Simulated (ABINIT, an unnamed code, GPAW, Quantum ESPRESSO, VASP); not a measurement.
**One calculation of AgRh, 5 ways**

```
Ag Rh
1.0
     2.77759    0.00000    0.00000
    -1.38879    2.40546    0.00000
     0.00000    0.00000    4.80860
Ag Rh
1 1
Direct
  0.97271 0.99520 0.50345
  0.67133 0.31452 0.99114
```

The cell comes from a database or a generator and needn't be the stable form of this composition.

Atoms were shifted at random by some hundredths of an Å from the given cell, which wasn't relaxed again for these runs.

Alike in all runs: task single point; functional PBEsol; k mesh 11 × 11 × 6; occupations fermi-dirac, width 0.05 eV; no spin polarisation; no spin-orbit coupling. Pressure is positive in compression and, in plane waves, holds the error of the finite cutoff.

```
                           program and potentials  plane-wave cutoff (eV)                                                             notes  pressure (GPa)  largest force (eV/Å)  energy over the undisturbed cell (meV/atom)
  ABINIT, PseudoDojo NC SR PBEsol v0.4.1 standard                    1197                           18 valence electrons an atom on average          -10.15                 0.390                                            -
                Quantum ESPRESSO, GBRV 1.5 PBEsol                     762                           17 valence electrons an atom on average          -10.23                 0.394                                         8.60
  unnamed, all-electron LAPW, scalar-relativistic                       -                                                                 -          -10.22                 0.387                                            -
            VASP, PBE PAW files Ag, Rh_pv, 520 eV                     520  potentials made for PBE; 13 valence electrons an atom on average          -10.35                 0.386                                            -
GPAW, PAW data sets generated for this functional                     600                           16 valence electrons an atom on average           -9.35                 0.391                                         8.45
```

Force on atom 1 (Ag), eV/Å:

```tsv
program and potentials	x	y	z
ABINIT, PseudoDojo NC SR PBEsol v0.4.1 standard	0.105	-0.045	-0.373
Quantum ESPRESSO, GBRV 1.5 PBEsol	0.105	-0.045	-0.377
unnamed code, all-electron LAPW, scalar-relativistic	0.104	-0.044	-0.371
VASP, PBE PAW files Ag, Rh_pv, 520 eV	0.104	-0.044	-0.369
GPAW, PAW data sets generated for this functional	0.101	-0.043	-0.375
```

The pressure spans -10.35 (VASP, PBE PAW files Ag, Rh_pv, 520 eV) to -9.35 GPa (GPAW, PAW data sets generated for this functional), with all-electron results at -10.22. The cell lies far from this level's equilibrium.

The functional is the same throughout but for its coding, so the spread measures potentials, basis and numerics; runs on potential files found faulty are left out.

Time and hardware:

|  | ABINIT | Quantum ESPRESSO | unnamed code | VASP | GPAW |
| --- | --- | --- | --- | --- | --- |
| wall time | - | - | 200 s | - | - |
| run on | 1 thread | 2 cores (one MPI rank each) | 1 thread | 1 core | 1 thread |
| processor | AMD EPYC 7R43 (Zen 3) | Intel Xeon at 2.5 GHz (Skylake/Cascade Lake) | Arm Neoverse V2 | Intel Xeon Platinum 8488C (Sapphire Rapids) | Arm Neoverse V1 |
| launch command | `abinit run.abi > log 2>&1` | `OMP_NUM_THREADS=1 mpirun -n 2 pw.x -nk 2 -in pw.in > pw.out` | `dft run input.yaml --threads 1 --pin off --max-ram 3072MiB --backend cpu --events-out ev --progress --plain --runs-dir out` | `mpirun -np 1 vasp_std > vasp.out` | `gpaw-setup -f PBEsol Ag Rh; OMP_NUM_THREADS=1 python run.py` |

Timed once on a shared host, so it is rough. A run may also have computed things that aren't shown. The unnamed code was a development build. Quantum ESPRESSO was version 7.5.
